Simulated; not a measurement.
# ReB$_{2}$: pressure against volume

ReB$_{2}$, P6_3/mmc, a = 2.889 Å, c = 7.457 Å. The structure is a COD entry; whether it is the stable form wasn't checked. The program: PBEsol, PAW, 420 eV, Γ-centred 12×12×6 mesh on 6 atoms, Gaussian smearing 0.10 eV; no spin polarisation. Shape and atoms are relaxed at each volume; pressure is positive in compression.

```
V (Å³/atom) P (GPa)
      8.447        ?
      8.717    11.30
      8.986    -0.01
      9.256    -9.70
      9.525   -18.00
```

Q: Take V0 = 8.986 Å³/atom, count pressures from its P0 = -0.01 GPa, fit the third-order Birch–Murnaghan form to the other rows, and predict the missing pressure.

A: With the Eulerian strain f = ½[(V0/V)^(2/3) − 1] and y = (P − P0)/[3f(1 + 2f)^(5/2)], the form is the line y = B0 + 1.5 B0 (B0′ − 4) f. Rows (f, y): 0.01023, 350.3; -0.00977, 347.3; -0.01905, 346.9. Means f = -0.006197, y = 348.17; Σ(Δf)² = 0.0004478, ΣΔfΔy = 0.05442; the slope is their ratio. y = 348.9 + 121.5 f GPa, so B0 = 348.9 GPa and B0′ = 4 + 2 × (121.5)/(3 × 348.9) = 4.23. At V = 8.447, f = 0.02105, y = 351.46 and P = 24.59 GPa. The run gave 24.49 GPa, so the fit is 0.10 GPa too high, a small miss on the scale of the series. The form still works here, 33 % of the fitted range beyond its end.

Spin–orbit coupling is left out, which can shift energies with elements as heavy as these.

Wall times with 6 atoms in the input, where recorded: PBEsol fixed-volume relaxation (7 runs), 6.2 to 8 s each; PBEsol cell relaxation, 9.9 s. They ran on 2 threads of Intel Xeon 6975P-C (Granite Rapids). Launch command: `dft run input.yaml --threads 2 --pin off --max-ram 5120MiB --backend cpu --events-out ev --progress --plain --runs-dir out`. This isn't a like-for-like benchmark. The hosts were shared, and the program was a development build.
